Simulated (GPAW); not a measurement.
Crystal: Ta2O5.

```
CELL_PARAMETERS angstrom
-2.65173 2.65173 4.79352
2.65173 -2.65173 4.79352
2.65173 2.65173 -4.79352
ATOMIC_POSITIONS crystal
Ta 0.80191 0.80191 0.00000
Ta 0.19809 0.19809 0.00000
O 0.50000 0.50000 0.50000
O 0.00000 0.00000 0.50000
O 0.00000 0.50000 0.00000
O 0.50000 0.00000 0.00000
O 0.00000 0.00000 0.00000
```

The cell comes from a database or a generator and needn't be the stable form of this composition.

Base run:

- Program: GPAW 26.7.0
- Functional: LDA
- Potentials or basis: the program's PAW data sets (release 1.2.1) made for this functional, other valence
- Cutoff: 600 eV
- Basis: pw
- k mesh: 5 × 5 × 5
- Occupations: fermi-dirac, width 0.05 eV
- Spin: no spin polarisation
- Hubbard terms: Ta d U = 6 eV

Its results: band gap on the k mesh 2.18 eV, direct; pressure 2.0 GPa; largest force 0.888 eV/Å.

The run is repeated on the same cell with these changes: potentials or basis from the program's PAW data sets (release 1.2.1) made for this functional, other valence to the program's PAW data sets (release 1.2.1) made for this functional; cutoff from 600 eV to 800 eV; hubbard terms from Ta d U = 6 eV to none; valence electrons from 40 to 56. What comes out?

Band gap on the k mesh 1.52 eV, direct; pressure -8.1 GPa; largest force 0.215 eV/Å.

Caveats: spin-orbit coupling is left out, which moves the levels of the heavy elements; the cutoff is short for stress and forces, so pressures can be off by a GPa or more (some runs); an odd mesh through Γ misses points on the zone boundary, where band edges often lie (some runs).

Wall time of the runs with 7 atoms in the input: LDA+U single point, 1.9 min on one thread of Arm Neoverse V1; LDA band structure, 8.6 min on one thread of Intel Xeon at 2.7 GHz. Each time covers all that its run computed. The hosts were shared with other jobs, which can slow a run.
